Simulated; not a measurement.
Runs of the program on TiAl3. It takes space group I4/mmm (No. 139, tetragonal). The conventional cell has a = 3.822 Å, b = 3.822 Å, c = 8.561 Å, α = 90.00°, β = 90.00°, γ = 90.00°. Ti (site symmetry 4/mmm) is surrounded by 12 Al at 2.70 to 2.87 Å. Al (site symmetry -4m2) is surrounded by 8 Al at 2.70 to 2.87 Å and 4 Ti at 2.87 Å. Around Al (site symmetry 4/mmm) lie 4 Ti at 2.70 Å and 8 Al at 2.87 Å. The cell comes from a database or a generator and needn't be the stable form of this composition.

| level | cell | cutoff (eV) | target pressure (GPa) | gap on the mesh (eV) | pressure (GPa) | relaxed volume (Å³/atom) |
| --- | --- | --- | --- | --- | --- | --- |
| PBEsol | relaxed to 30 GPa | 420 | 30 | none | 30.0 | - |
| PBEsol | relaxed to 5 GPa | 420 | 5 | none | 5.0 | - |
| PBEsol | relaxed to 2 GPa | 420 | 2 | none | 2.0 | - |
| PBE | relaxed | 420 | - | none | 0.0 | (a) |
| RPBE | relaxed | 420 | - | none | 0.0 | 16.28 |
| revPBE | relaxed | 420 | - | none | 0.0 | (b) |
| PBEsol | relaxed to 20 GPa | 420 | 20 | none | 20.0 | - |
| r2SCAN | relaxed | 500 | - | none | 0.0 | 15.65 |
| LDA | relaxed | 420 | - | none | 0.0 | 15.15 |
| BLYP | relaxed | 420 | - | none | 0.0 | 16.44 |
| PBEsol | relaxed to 10 GPa | 420 | 10 | none | 10.0 | - |
| PBEsol | relaxed | 420 | 0 | none | 0.0 | 15.57 |

Alike in all rows: task relaxation of cell and atoms; potentials or basis built-in PAW; no spin polarisation; k mesh 10 × 10 × 10; smearing fermi-dirac 0.05 eV.

Q: Estimate the missing entries.

A: (a) 15.94; (b) 16.19.

Caveats: the plane-wave basis is chosen anew once the cell has moved, so the energies of steps on either side of that aren't comparable; the PAW data sets come from PBE, with cores solved anew for the run's functional, which leaves a small shift of forces and pressure (some runs); the volume moved by over 15 % (some runs).

A gap of «none» marks a metal or a gap under the smearing width.

Wall-clock times with 4 atoms in the input: PBEsol cell relaxation (6 runs), 9.9 to 20 s each; PBE cell relaxation, 30 s; revPBE cell relaxation, 36 s; LDA cell relaxation, 41 s; RPBE cell relaxation, 41 s; BLYP cell relaxation, 53 s; r2SCAN cell relaxation, 62 s. They ran on 2 threads of AMD EPYC 7571 or Arm Neoverse V2. Launch command: `dft run input.yaml --threads 2 --pin off --max-ram 5632MiB --backend cpu --events-out ev --progress --plain --runs-dir out`. This isn't a like-for-like benchmark. The hosts were shared, and the program was a development build.
